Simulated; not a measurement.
Input of a run:

Contents of input.yaml:

```yaml
crystal:
  lattice:
    - [4.0365, 0.0, 0.0]
    - [-2.01825, 3.4957115424, 0.0]
    - [0.0, 0.0, 5.1262]
  atoms:
    - { symbol: Te, position: [0.6666666667, 0.3333333333, 0.75] }
    - { symbol: Te, position: [0.3333333333, 0.6666666667, 0.25] }
    - { symbol: Pd, position: [0.0, 0.0, 0.0] }
hamiltonian:
  xc: pbe
  pseudopotentials: { kind: paw }
kpoints:
  mp_grid: { grid: [8, 8, 5] }
scf:
  occupations: { method: gaussian, width: 0.013 }
output:
  forces: true
  stress: true
  eigenvalues: true
```

Potentials or basis: built-in PAW.

Run with:

```sh
$ dft run input.yaml --threads 2 --pin off --max-ram 5632MiB --backend cpu --events-out ev --progress --plain --runs-dir out
```

Problem. Estimate the largest force.

Solution. 0.943 eV/Å.

Problem. Predict the pressure.

Solution. 6.9 GPa.

Stress tensor (GPa, compression positive):
```
7.30 0.00 0.00
0.00 7.30 0.00
0.00 0.00 6.08
```

Caveat: the cell's inner coordinates are idealised or old, which leaves forces on the atoms. Spin-orbit coupling is left out, which matters for the levels of Te.

The PBE single point behind this (3 atoms in its input) took 4.5 s on 2 threads of Intel Xeon at 2.5 GHz (Skylake/Cascade Lake), with a peak memory of 0.41 GiB. The host was shared, and the program was a development build.
